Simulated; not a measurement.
**How the vibrations of BeCo change with volume**

Theory: DFT PBEsol, scalar-relativistic, plane waves, PAW. Cutoff 420 eV, 16×16×16 k-points (Γ-centred), Gaussian smearing of 0.20 eV. Collinear spin, site moments 0.0, 0.4 μB. Phonons by linear response, acoustic sum rule imposed.

The cell, relaxed at this level:
```cif
data_structure
_symmetry_space_group_name_H-M 'Pm-3m'
_symmetry_Int_Tables_number 221
_cell_length_a 2.5663
_cell_length_b 2.5663
_cell_length_c 2.5663
_cell_angle_alpha 90.000
_cell_angle_beta 90.000
_cell_angle_gamma 90.000
_cell_volume 16.90
loop_
_atom_site_label
_atom_site_type_symbol
_atom_site_symmetry_multiplicity
_atom_site_Wyckoff_symbol
_atom_site_fract_x
_atom_site_fract_y
_atom_site_fract_z
_atom_site_occupancy
Be1 Be 1 a 0.00000 0.00000 0.00000 1
Co1 Co 1 b 0.50000 0.50000 0.50000 1
```

In a metal, frequencies depend on the k mesh and the smearing, soft modes most.

Cells at 0.98 and 1.02 times the equilibrium volume were relaxed in shape and atoms as far as symmetry leaves them free; γ = −d ln ν / d ln V, modes matched by rank.

Task: Give the optical frequencies at Γ (cm⁻¹) at the three volumes and the mode Grüneisen parameters.

Result:
```csv
0.98 V,V,1.02 V,γ,degeneracy
558,542,527,1.45,3
```

Task: What pressures hold the two strained cells, and what bulk modulus follows?

Result: 4.48 GPa at 0.98 V and -4.03 GPa at 1.02 V, so B = −dP/d ln V ≈ 213 GPa.

Wall times, where recorded: PBEsol single point (2 runs, 2 atoms), 14 to 15 s each; PBEsol cell relaxation (2 atoms), 31 s; PBEsol phonon run (3 runs), 59 to 97 s each. They ran on one thread of Arm Neoverse N1 or Arm Neoverse V1. Each time covers all that its run computed. The hosts were shared, so the times are rough. The program was a development build.
